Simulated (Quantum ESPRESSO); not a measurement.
# ZrSe2 (P-3m1) in Quantum ESPRESSO: notebook, part 2 of 2

Quantum ESPRESSO 7.5. Earlier steps stand in the parts before.

## Step 5: Band structure, LDA

Contents of pw.in:

```
&CONTROL
  calculation = 'scf'
  prefix = 'pwscf'
  outdir = './tmp'
  pseudo_dir = './pseudo'
  tprnfor = .true.
  tstress = .true.
  disk_io = 'low'
/
&SYSTEM
  ibrav = 0
  nat = 3
  ntyp = 2
  ecutwfc = 86
  nbnd = 31
  occupations = 'smearing'
  smearing = 'fd'
  degauss = 0.00367493
/
&ELECTRONS
  conv_thr = 6d-10
  electron_maxstep = 120
  mixing_beta = 0.5
/
ATOMIC_SPECIES
Zr    91.2240 Zr.upf
Se    78.9710 Se.upf
CELL_PARAMETERS bohr
   7.1771798213    0.0000000000    0.0000000000
  -3.5885899107    6.2156200529    0.0000000000
   0.0000000000    0.0000000000   11.7011841637
ATOMIC_POSITIONS bohr
Zr     0.0000000000    0.0000000000    0.0000000000
Se     3.5885899110    2.0718733507    8.7758881228
Se    -0.0000000004    4.1437467021    2.9252960409
K_POINTS automatic
8 8 5 0 0 0
```

Contents of bands.in:

```
&CONTROL
  calculation = 'bands'
  prefix = 'pwscf'
  outdir = './tmp'
  pseudo_dir = './pseudo'
  disk_io = 'low'
  verbosity = 'high'
/
&SYSTEM
  ibrav = 0
  nat = 3
  ntyp = 2
  ecutwfc = 86
  nbnd = 31
  occupations = 'smearing'
  smearing = 'fd'
  degauss = 0.00367493
/
&ELECTRONS
  conv_thr = 1d-08
  electron_maxstep = 120
  mixing_beta = 0.5
  diago_full_acc = .true.
/
ATOMIC_SPECIES
Zr    91.2240 Zr.upf
Se    78.9710 Se.upf
CELL_PARAMETERS bohr
   7.1771798213    0.0000000000    0.0000000000
  -3.5885899107    6.2156200529    0.0000000000
   0.0000000000    0.0000000000   11.7011841637
ATOMIC_POSITIONS bohr
Zr     0.0000000000    0.0000000000    0.0000000000
Se     3.5885899110    2.0718733507    8.7758881228
Se    -0.0000000004    4.1437467021    2.9252960409
K_POINTS crystal
60
 0.0000000000  0.0000000000  0.0000000000 1
 0.0625000000  0.0000000000  0.0000000000 1
 0.1250000000  0.0000000000  0.0000000000 1
 0.1875000000  0.0000000000  0.0000000000 1
 0.2500000000  0.0000000000  0.0000000000 1
 0.3125000000  0.0000000000  0.0000000000 1
 0.3750000000  0.0000000000  0.0000000000 1
 0.4375000000  0.0000000000  0.0000000000 1
 0.5000000000  0.0000000000  0.0000000000 1
 0.4583333333  0.0833333333  0.0000000000 1
 0.4166666667  0.1666666667  0.0000000000 1
 0.3750000000  0.2500000000  0.0000000000 1
 0.3333333333  0.3333333333  0.0000000000 1
 0.2962962963  0.2962962963  0.0000000000 1
 0.2592592593  0.2592592593  0.0000000000 1
 0.2222222222  0.2222222222  0.0000000000 1
 0.1851851852  0.1851851852  0.0000000000 1
 0.1481481481  0.1481481481  0.0000000000 1
 0.1111111111  0.1111111111  0.0000000000 1
 0.0740740741  0.0740740741  0.0000000000 1
 0.0370370370  0.0370370370  0.0000000000 1
 0.0000000000  0.0000000000  0.0000000000 1
 0.0000000000  0.0000000000  0.1250000000 1
 0.0000000000  0.0000000000  0.2500000000 1
 0.0000000000  0.0000000000  0.3750000000 1
 0.0000000000  0.0000000000  0.5000000000 1
 0.0625000000  0.0000000000  0.5000000000 1
 0.1250000000  0.0000000000  0.5000000000 1
 0.1875000000  0.0000000000  0.5000000000 1
 0.2500000000  0.0000000000  0.5000000000 1
 0.3125000000  0.0000000000  0.5000000000 1
 0.3750000000  0.0000000000  0.5000000000 1
 0.4375000000  0.0000000000  0.5000000000 1
 0.5000000000  0.0000000000  0.5000000000 1
 0.4666666667  0.0666666667  0.5000000000 1
 0.4333333333  0.1333333333  0.5000000000 1
 0.4000000000  0.2000000000  0.5000000000 1
 0.3666666667  0.2666666667  0.5000000000 1
 0.3333333333  0.3333333333  0.5000000000 1
 0.3000000000  0.3000000000  0.5000000000 1
 0.2666666667  0.2666666667  0.5000000000 1
 0.2333333333  0.2333333333  0.5000000000 1
 0.2000000000  0.2000000000  0.5000000000 1
 0.1666666667  0.1666666667  0.5000000000 1
 0.1333333333  0.1333333333  0.5000000000 1
 0.1000000000  0.1000000000  0.5000000000 1
 0.0666666667  0.0666666667  0.5000000000 1
 0.0333333333  0.0333333333  0.5000000000 1
 0.0000000000  0.0000000000  0.5000000000 1
 0.5000000000  0.0000000000  0.5000000000 1
 0.5000000000  0.0000000000  0.4000000000 1
 0.5000000000  0.0000000000  0.3000000000 1
 0.5000000000  0.0000000000  0.2000000000 1
 0.5000000000  0.0000000000  0.1000000000 1
 0.5000000000  0.0000000000  0.0000000000 1
 0.3333333333  0.3333333333  0.0000000000 1
 0.3333333333  0.3333333333  0.1250000000 1
 0.3333333333  0.3333333333  0.2500000000 1
 0.3333333333  0.3333333333  0.3750000000 1
 0.3333333333  0.3333333333  0.5000000000 1
```

Potentials or basis: PseudoDojo 0.4.1 SR LDA standard.

Launch:

```
$ OMP_NUM_THREADS=1 pw.x -in pw.in > pw.out
$ OMP_NUM_THREADS=1 pw.x -in bands.in > bands.out
```

pw.out:

```text
This program is part of the open-source Quantum ESPRESSO suite
     for quantum simulation of materials; please cite
[... 9 lines left out ...]
     --------------------
     sticks:   dense  smooth     PW     G-vecs:    dense   smooth      PW
     Sum        1225    1225    349                56217    56217    8497

     Using Slab Decomposition

     bravais-lattice index     =            0
     lattice parameter (alat)  =       7.1772  a.u.
     unit-cell volume          =     521.9971 (a.u.)^3
     number of atoms/cell      =            3
     number of atomic types    =            2
     number of electrons       =        44.00
     number of Kohn-Sham states=           31
     kinetic-energy cutoff     =      86.0000  Ry
     charge density cutoff     =     344.0000  Ry
     scf convergence threshold =      6.0E-10
     mixing beta               =       0.5000
     number of iterations used =            8  plain     mixing
     Exchange-correlation= SLA  PW   NOGX NOGC
                           (   1   4   0   0   0   0   0)

     celldm(1)=   7.177180  celldm(2)=   0.000000  celldm(3)=   0.000000
     celldm(4)=   0.000000  celldm(5)=   0.000000  celldm(6)=   0.000000

     crystal axes: (cart. coord. in units of alat)
               a(1) = (   1.000000   0.000000   0.000000 )
               a(2) = (  -0.500000   0.866025   0.000000 )
               a(3) = (   0.000000   0.000000   1.630332 )

     reciprocal axes: (cart. coord. in units 2 pi/alat)
               b(1) = (  1.000000  0.577350 -0.000000 )
               b(2) = (  0.000000  1.154701  0.000000 )
               b(3) = (  0.000000 -0.000000  0.613372 )

     PseudoPot. # 1 for Zr read from file:
     Zr.upf
     Pseudo is Norm-conserving + core correction, Zval = 12.0
     Generated using ONCVPSP code by D. R. Hamann
     Using radial grid of 1584 points,  6 beta functions with:
                l(1) =   0
                l(2) =   0
                l(3) =   1
                l(4) =   1
                l(5) =   2
                l(6) =   2

     PseudoPot. # 2 for Se read from file:
     Se.upf
     Pseudo is Norm-conserving + core correction, Zval = 16.0
     Generated using ONCVPSP code by D. R. Hamann
     Using radial grid of 1198 points,  6 beta functions with:
                l(1) =   0
                l(2) =   0
                l(3) =   1
                l(4) =   1
                l(5) =   2
                l(6) =   2

     atomic species   valence    mass     pseudopotential
     Zr               12.00    91.22400     Zr( 1.00)
     Se               16.00    78.97100     Se( 1.00)

     12 Sym. Ops., with inversion, found

   Cartesian axes

     site n.     atom                  positions (alat units)
         1        Zr     tau(   1) = (   0.0000000   0.0000000   0.0000000  )
         2        Se     tau(   2) = (   0.5000000   0.2886751   1.2227488  )
         3        Se     tau(   3) = (  -0.0000000   0.5773503   0.4075829  )

     number of k points=    40  Fermi-Dirac smearing, width (Ry)=  0.0037
                       cart. coord. in units 2pi/alat
        k(    1) = (   0.0000000   0.0000000   0.0000000), wk =   0.0062500
        k(    2) = (   0.0000000   0.0000000   0.1226744), wk =   0.0125000
        k(    3) = (   0.0000000   0.0000000   0.2453488), wk =   0.0125000
        k(    4) = (   0.0000000   0.1443376   0.0000000), wk =   0.0375000
        k(    5) = (   0.0000000   0.1443376   0.1226744), wk =   0.0375000
        k(    6) = (   0.0000000   0.1443376   0.2453488), wk =   0.0375000
[... 32 lines left out ...]
        k(   39) = (  -0.1250000   0.5051815  -0.1226744), wk =   0.0750000
        k(   40) = (  -0.1250000   0.5051815  -0.2453488), wk =   0.0750000

     Dense  grid:    56217 G-vectors     FFT dimensions: (  45,  45,  72)

     Initial potential from superposition of free atoms

     starting charge      43.9979, renormalised to      44.0000
     Starting wfcs are   28 randomized atomic wfcs +    3 random wfcs

     Self-consistent Calculation

     iteration #  1     ecut=    86.00 Ry     beta= 0.50
     Davidson diagonalization with overlap
     ethr =  1.00E-02,  avg # of iterations =  6.0

     Threshold (ethr) on eigenvalues was too large:
     Diagonalizing with lowered threshold

     Davidson diagonalization with overlap
     ethr =  2.54E-04,  avg # of iterations =  2.3

     total energy              =    -586.36032062 Ry
     estimated scf accuracy    <       0.11325041 Ry

     iteration #  2     ecut=    86.00 Ry     beta= 0.50
     Davidson diagonalization with overlap
     ethr =  2.57E-04,  avg # of iterations =  2.1
[... 50 lines left out ...]
     total energy              =    -586.38570627 Ry
     estimated scf accuracy    <          9.0E-10 Ry

     iteration # 10     ecut=    86.00 Ry     beta= 0.50
     Davidson diagonalization with overlap
     ethr =  2.05E-12,  avg # of iterations =  1.5

     End of self-consistent calculation

          k = 0.0000 0.0000 0.0000 (  7043 PWs)   bands (ev):

   -40.5279 -38.2988 -38.2988 -38.2988 -38.2988 -38.2886 -38.2886 -38.2883
   -38.2883 -38.2841 -38.2839 -18.6277 -18.5202 -18.5202  -4.4626  -3.2068
     4.0977   6.0829   6.0829   8.7662   8.7662   8.8205   9.7938   9.7938
    10.3116  13.1311  13.1311  13.2755  13.7656  17.7310  17.7310

          k = 0.0000 0.0000 0.1227 (  7031 PWs)   bands (ev):

   -40.5279 -38.2989 -38.2989 -38.2987 -38.2987 -38.2886 -38.2886 -38.2883
   -38.2883 -38.2841 -38.2839 -18.6278 -18.5202 -18.5202  -4.3914  -3.3171
     4.3791   6.0988   6.0988   8.0690   8.7070   8.7070   9.7842   9.7842
    10.5424  13.2642  13.2642  13.8420  13.9483  17.8125  17.8125
[... 260 lines left out ...]
          k =-0.1250 0.5052-0.2453 (  7026 PWs)   bands (ev):

   -40.5185 -38.2989 -38.2986 -38.2984 -38.2957 -38.2885 -38.2884 -38.2882
   -38.2881 -38.2837 -38.2836 -18.6931 -18.5824 -18.5758  -3.4888  -3.1963
     4.3720   5.1911   6.1724   6.4106   7.0364   7.4485   9.7078  11.0971
    11.4405  12.9964  14.2142  14.5041  15.5820  16.8149  18.1910

     the Fermi energy is     8.9693 ev

!    total energy              =    -586.38570627 Ry
     estimated scf accuracy    <          2.8E-11 Ry
     smearing contrib. (-TS)   =      -0.00005514 Ry
     internal energy E=F+TS    =    -586.38565113 Ry

     The total energy is F=E-TS. E is the sum of the following terms:
     one-electron contribution =    -324.87932243 Ry
     hartree contribution      =     171.63408266 Ry
     xc contribution           =    -115.38361736 Ry
     ewald contribution        =    -317.75679400 Ry

     convergence has been achieved in  10 iterations

     Forces acting on atoms (cartesian axes, Ry/au):

     atom    1 type  1   force =     0.00000000   -0.00000000    0.00000000
     atom    2 type  2   force =     0.00000000    0.00000000    0.00302598
     atom    3 type  2   force =     0.00000000    0.00000000   -0.00302598

     Total force =     0.004279     Total SCF correction =     0.000056

     Computing stress (Cartesian axis) and pressure

          total   stress  (Ry/bohr**3)                   (kbar)     P=      -31.32
  -0.00025453  -0.00000000  -0.00000000          -37.44       -0.00       -0.00
  -0.00000000  -0.00025453  -0.00000000           -0.00      -37.44       -0.00
   0.00000000   0.00000000  -0.00012967            0.00        0.00      -19.07

=------------------------------------------------------------------------------=
   JOB DONE.
=------------------------------------------------------------------------------=
```

Results:

```yaml
Free_energy: -7978.1840 eV
Pressure: -3.1 GPa
Largest_force: 0.078 eV/Å
Band_gap_on_the_k_mesh: 0.33 eV, indirect (least direct gap 0.97 eV)
Band_gap_along_the_path: 0.28 eV, indirect (least direct gap 0.97 eV)
```

Forces in eV/Å, atoms in the order of the input:
```
Zr   0.000  0.000  0.000
Se   0.000  0.000  0.078
Se   0.000  0.000 -0.078
```

Levels at the corners of the path, in eV from the valence-band top:
```tsv
point	band 19	band 20	band 21	band 22	band 23	band 24	band 25	band 26
Γ	-2.74	-0.06	-0.06	-0.01	0.97	0.97	1.48	4.30
M	-2.70	-2.52	-2.16	-1.38	0.49	2.42	2.76	4.76
K	-3.59	-2.33	-2.33	-1.76	1.60	2.52	2.52	4.01
Γ	-2.74	-0.06	-0.06	-0.01	0.97	0.97	1.48	4.30
A	-2.70	-2.13	-0.23	-0.23	0.94	0.94	1.86	4.71
L	-2.70	-2.54	-1.06	-0.98	0.28	2.42	2.74	4.46
H	-3.40	-2.40	-2.01	-2.01	1.66	2.11	2.11	4.84
A	-2.70	-2.13	-0.23	-0.23	0.94	0.94	1.86	4.71
L	-2.70	-2.54	-1.06	-0.98	0.28	2.42	2.74	4.46
M	-2.70	-2.52	-2.16	-1.38	0.49	2.42	2.76	4.76
K	-3.59	-2.33	-2.33	-1.76	1.60	2.52	2.52	4.01
H	-3.40	-2.40	-2.01	-2.01	1.66	2.11	2.11	4.84
```

## Step 6: Summary

| level | potentials or basis | form of the LDA correlation | gap on the mesh (eV) | pressure (GPa) | largest force (eV/Å) |
| --- | --- | --- | --- | --- | --- |
| PBEsol | PseudoDojo 0.4.1 SR PBEsol standard | - | 0.35 | -1.2 | 0.08 |
| PBE | PseudoDojo 0.4.1 SR PBE standard | - | 0.40 | 2.0 | 0.29 |
| LDA | PseudoDojo 0.4.1 SR LDA standard | PW92 | 0.33 | -3.1 | 0.08 |

Alike in all rows: task band structure; no spin polarisation; cell as given; k mesh 8 × 8 × 5; cutoff (eV) 1170; smearing fermi-dirac 0.05 eV.

Caveats: this functional lacks dispersion, which binds the layers, so the pressure and a relaxed spacing across them are unreliable (some runs).

Total energies depend on the potentials used, so only differences within one code and one set of settings carry meaning.

## Step 7: Comparison with measurements

Step 2. Against the measured gap of ZrSe2, 1.2 eV (indirect; quoted in “Stress-Tuned Optical Transitions in Layered 1T-MX2 (M= Hf, Zr, Sn; X= S, Se) Crystals”, 2022, arxiv:2210.12074), the calculated 0.31 eV is off by -0.89 eV. Spin-orbit coupling on Se, Zr is left out. The value is that of PBEsol, without temperature or zero-point motion. Semilocal functionals fall short of measured gaps as a rule.

Step 3. Against the measured gap of ZrSe2, 1.2 eV (indirect; quoted in “Stress-Tuned Optical Transitions in Layered 1T-MX2 (M= Hf, Zr, Sn; X= S, Se) Crystals”, 2022, arxiv:2210.12074), the calculated 0.36 eV is off by -0.84 eV. Spin-orbit coupling on Se, Zr is left out. The value is that of PBE, without temperature or zero-point motion. Semilocal functionals fall short of measured gaps as a rule.

Step 4. Against the measured gap of ZrSe2, 1.2 eV (indirect; quoted in “Stress-Tuned Optical Transitions in Layered 1T-MX2 (M= Hf, Zr, Sn; X= S, Se) Crystals”, 2022, arxiv:2210.12074), the calculated 0.28 eV is off by -0.92 eV. Spin-orbit coupling on Se, Zr is left out. The value is that of LDA, without temperature or zero-point motion. Semilocal functionals fall short of measured gaps as a rule.

Step 5. Measured gap of ZrSe2: 1.2 eV (indirect; quoted in “Stress-Tuned Optical Transitions in Layered 1T-MX2 (M= Hf, Zr, Sn; X= S, Se) Crystals”, 2022, arxiv:2210.12074). This calculation gives 0.28 eV (-0.92 eV). Spin-orbit coupling on Se, Zr is left out. The value is that of LDA, without temperature or zero-point motion. Semilocal functionals fall short of measured gaps as a rule.
